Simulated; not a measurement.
# Ni: the effect of functional

Ni:

```
CELL_PARAMETERS angstrom
-1.35547 1.35547 1.35547
1.35547 -1.35547 1.35547
1.35547 1.35547 -1.35547
ATOMIC_POSITIONS crystal
Ni 0.00000 0.00000 0.00000
```

This isn't the form of Ni at room conditions, which is fcc.

The cell isn't the ideal one: volume scaled by 0.94.

Alike in all runs:

* Program: an electronic-structure code
* Task: single point
* Potentials or basis: all-electron LAPW, scalar-relativistic
* Cutoff: 356 eV (chosen from the basis error)
* Basis error allowed: 0.001 eV/atom
* k mesh: 13 × 13 × 13
* Occupations: fermi-dirac, width 0.05 eV
* Spin: collinear spin, ferromagnetic start
* Starting moments: [1.0] μB

| functional | pressure (GPa) | moment (μB) |
| --- | --- | --- |
| LDA | ? | ? |
| PBEsol | 12.4 | 0.52 |
| r2SCAN | 15.1 | 0.64 |

Task: What does the run with functional LDA give?

Result: Pressure 2.3 GPa; moment 0.21 μB.

Timing: 3 timed runs behind this took 6.6 to 15 s of wall time each, on 2 threads of Arm Neoverse V1 or Arm Neoverse V2. The hosts were shared with other jobs. The program was a development build.
